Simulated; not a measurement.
**Trial structures of InP: starts and ends**

Theory: DFT PBE, scalar-relativistic, plane waves, PAW. All cells share a 420 eV cutoff and Γ-centred k meshes spaced at most about 0.3 Å⁻¹ (about 0.25 or finer for metals, 2π included). No spin polarisation in the final relaxations.

Each guess was relaxed in cell and atoms at zero pressure, within the symmetry of its start. These are static total energies at zero pressure. Coordination counts P atoms around In (those within 1.25 times the shortest such distance or 1.15 times the sum of covalent radii).

```
guess                   made from  start group  V start (Å³/atom)            end group  V end (Å³/atom)  coordination at the end  gap on mesh (eV)  E over the lowest end (meV/atom)
    1  a cell as deposited in COD        F-43m               25.2  F-43m (zinc blende)             26.5                     In 4              0.44                                 0
    2                 random cell       P6/mmm               22.8               P6/mmm             21.0                     In 2                 0                               648
    3  a cell as deposited in COD        Fm-3m               23.3    Fm-3m (rock salt)             21.3                     In 6                 0                               247
    4                     WC type        P-6m2               18.4                    ?                ?                        ?                 ?                                 ?
    5                 random cell        Pm-3m               26.3                Pm-3m             25.5                     In 4                 0                               772
    6                 random cell         Cmmm               25.5                 Cmmm             24.8                     In 2                 0                               455
    7    a Materials Project cell       P6_3mc               25.7    P6_3mc (wurtzite)             26.5                     In 4              0.50                                 5
```

Guess 4 as it starts:

```
In P
1.0
     3.52012    0.00000    0.00000
    -1.76006    3.04852    0.00000
     0.00000    0.00000    3.43547
In P
1 1
Direct
  0.00000 0.00000 0.00000
  0.66667 0.33333 0.50000
```

Question: Predict the end of this guess and its energy over the lowest end.

Answer: It ends in the tungsten carbide type, space group P-6m2 (No. 187), with a = 3.850 Å, c = 3.440 Å, 22.1 Å³/atom and no gap. It lies 0.41 eV/atom over the lowest end, above guess 3 and below guess 6. Counting P atoms around In, this end has In 6 and the lowest (guess 1) has In 4.

```
In P
1.0
     3.85006    0.00000    0.00000
    -1.92503    3.33425    0.00000
     0.00000    0.00000    3.43957
In P
1 1
Direct
  0.00000 0.00000 0.00000
  0.66667 0.33333 0.50000
```

Formation energies are uncorrected and refer to the elements' standard structures at the same level. The references include black phosphorus.

Question: Is the lowest end bound against the elements?

Answer: Yes: its formation energy is −0.245 eV/atom. A negative formation energy is needed for stability but isn't enough: competing phases decide.

For metals, differences of a few meV/atom aren't resolved. Kohn–Sham gaps at this level usually fall short of measured ones. The reference form of P is held partly by dispersion forces, which this level lacks. With atoms moved at random, P6_3mc and Fm-3m came back. Other cells relaxed within their symmetry can be saddle points. Some structure types and database cells were kept out of the candidates from the start, so a known form may be missing.

Zinc blende is the lowest of these ends, in line with the known ground state of InP, and wurtzite lies only 5 meV/atom above it. Both keep tetrahedral sp³ bonding, in which eight valence electrons per formula unit fill the bonding states and leave a gap; they differ mainly in stacking, beyond the nearest neighbours. Four neighbours alone don't secure this stability: guess 5 also has In 4, yet is gapless and highest in energy, probably because its bonds are not arranged tetrahedrally.

Six-fold coordination gives denser packing but sacrifices directional covalency, which the modest ionicity of InP doesn't repay. Between the two six-coordinate ends, the tungsten carbide type probably suffers further from its prismatic arrangement, which stacks like atoms directly above one another only 3.440 Å apart. The smaller volume of rock salt means that compression favours it over zinc blende, consistent with its known role as a high-pressure phase, though these energies alone don't fix a transition pressure.

Run times: 7 of the runs behind this (PBE cell relaxation; inputs of 2 to 6 atoms) took 6.3 s to 2.6 min of wall time each (median 47 s), on one thread of AMD EPYC 7R43 (Zen 3). Launch command: `dft run input.yaml --threads 1 --pin off --max-ram 2560MiB --backend cpu --events-out ev --progress --plain --runs-dir out`. The hosts were shared with other jobs. The program was a development build.
